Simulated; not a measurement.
Crystal: Ni.

```
Ni
1.0
    -1.38372    1.38372    1.38372
     1.38372   -1.38372    1.38372
     1.38372    1.38372   -1.38372
Ni
1
Direct
  0.00000 0.00000 0.00000
```

This isn't the form of Ni at room conditions, which is fcc.

Base run:

- Program: an electronic-structure code
- Functional: PBEsol
- Potentials or basis: all-electron LAPW, scalar-relativistic
- Cutoff: 339 eV
- Density cutoff: 1356 eV
- Basis error allowed: 0.001 eV/atom
- k mesh: 13 × 13 × 13
- Occupations: fermi-dirac, width 0.05 eV
- Spin: collinear spin, ferromagnetic start
- Starting moments: [1.0] μB
- Hubbard terms: Ni d U = 2 eV

Its results: band gap on the k mesh none (metal or under the smearing width); pressure -2.2 GPa.

Task: After a change of settings the same cell gave: band gap on the k mesh none (metal or under the smearing width); pressure -4.5 GPa. Which change was it?
A. hubbard terms from Ni d U = 2 eV to Ni d U = 4 eV
B. spin from collinear spin, ferromagnetic start to no spin polarisation; hubbard terms from Ni d U = 2 eV to none
C. hubbard terms from Ni d U = 2 eV to none

Result: B.

Caveats: the magnetic state may not be the lowest (some runs); U is the effective U less J, on atomic orbitals that reach past the spheres (some runs); the U is typed as a test and isn't derived for this compound (some runs).

Not every run made on this cell is shown here.

Cost: 6 timed runs behind this needed 3.1 to 16 s of wall time each (median 9 s), on 2 threads of Arm Neoverse V1 or Arm Neoverse V2. Launch command: `dft run input.yaml --threads 2 --pin off --max-ram 6144MiB --backend cpu --events-out ev --progress --plain --runs-dir out`. The hosts were shared with other jobs. The program was a development build.
